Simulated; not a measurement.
CrTe2:

```
Te Cr
1.0
     3.86326    0.00000    0.00000
    -1.93163    3.34568    0.00000
     0.00000    0.00000    6.19955
Te Cr
2 1
Direct
  0.66667 0.33333 0.74788
  0.33333 0.66667 0.25212
  0.00000 0.00000 0.50000
```

The cell is a database's computed one.

Base run:

| Item | Value |
| --- | --- |
| Program | unnamed code |
| Functional | PBEsol |
| Potentials or basis | built-in PAW |
| Cutoff | 420 eV |
| Density cutoff | 1680 eV |
| k mesh | 8 × 8 × 5 |
| Occupations | fermi-dirac, width 0.05 eV |
| Spin | collinear spin, ferromagnetic start |
| Starting moments | [0.0, 0.0, 3.0] μB |
| Hubbard terms | Cr d U = 5 eV |

Its results: band gap on the k mesh none (metal or under the smearing width); pressure 1.9 GPa; net moment 2.85 μB per cell; site moments Te -0.30; Cr +3.55 μB; largest force 0.469 eV/Å.

Task: After a change of settings the same cell gave: band gap on the k mesh none (metal or under the smearing width); pressure -3.8 GPa; net moment 2.52 μB per cell; site moments Te -0.14; Cr +2.73 μB; largest force 0.235 eV/Å. Which change was it?
A. hubbard terms from Cr d U = 5 eV to Cr d U = 2 eV
B. functional from PBEsol to LDA; hubbard terms from Cr d U = 5 eV to none; hubbard projectors from ortho-atomic (the default) to none
C. hubbard terms from Cr d U = 5 eV to none; hubbard projectors from ortho-atomic (the default) to none
D. functional from PBEsol to BLYP; hubbard terms from Cr d U = 5 eV to none; hubbard projectors from ortho-atomic (the default) to none

Result: C.

Caveats: this functional lacks dispersion, which binds the layers, so the pressure and a relaxed spacing across them are unreliable; a cell with one magnetic atom can't hold antiferromagnetic order, which such compounds often take; the PAW data sets come from PBE, with cores solved anew for the run's functional, which leaves a small shift of forces and pressure; the magnetic or orbital state may not be the lowest (some runs); the U is typed as a test and isn't derived for this compound (some runs).

Not every run made on this cell is shown here.

Wall time of the runs with 3 atoms in the input: LDA band structure, 5.3 s; PBEsol+U band structure (7 runs), 12 s to 2.2 min each; PBEsol band structure, 15 s; BLYP band structure, 22 s. They ran on 2 threads of various AMD EPYC, Arm Neoverse and Intel Xeon processors. Launch command: `dft run input.yaml --threads 2 --pin off --max-ram 5632MiB --backend cpu --events-out ev --progress --plain --runs-dir out`. The times give a sense of scale, and aren't a controlled comparison. The hosts were shared, so the times are rough. The program was a development build.
